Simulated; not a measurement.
NaF (Villiaumite):

```
CELL_PARAMETERS angstrom
0.00000 2.32000 2.32000
2.32000 0.00000 2.32000
2.32000 2.32000 0.00000
ATOMIC_POSITIONS crystal
Na 0.00000 0.00000 0.00000
F 0.50000 0.50000 0.50000
```

Base run:

- Program: an electronic-structure code
- Functional: r2SCAN
- Potentials or basis: all-electron LAPW, scalar-relativistic
- Cutoff: 261 eV (chosen from the basis error)
- Basis error allowed: 0.001 eV/atom
- k mesh: 10 × 10 × 10
- Occupations: fermi-dirac, width 0.05 eV
- Spin: no spin polarisation

Its results: band gap on the k mesh 7.11 eV, direct; pressure -1.5 GPa.

**Question.** The run is repeated on the same cell with these changes: functional from r2SCAN to PBEsol. What comes out?

**Answer.** Band gap on the k mesh 6.15 eV, direct; pressure -0.3 GPa.

r2SCAN gives the wider gap, since meta-GGAs in the generalised Kohn-Sham scheme recover part of the derivative discontinuity.

Wall-clock times with 2 atoms in the input: PBEsol band structure, 6.5 s; r2SCAN band structure, 7.9 s. They ran on one thread of Intel Xeon Platinum 8259CL (Skylake/Cascade Lake). This isn't a like-for-like benchmark. The hosts were shared with other jobs. The program was a development build.
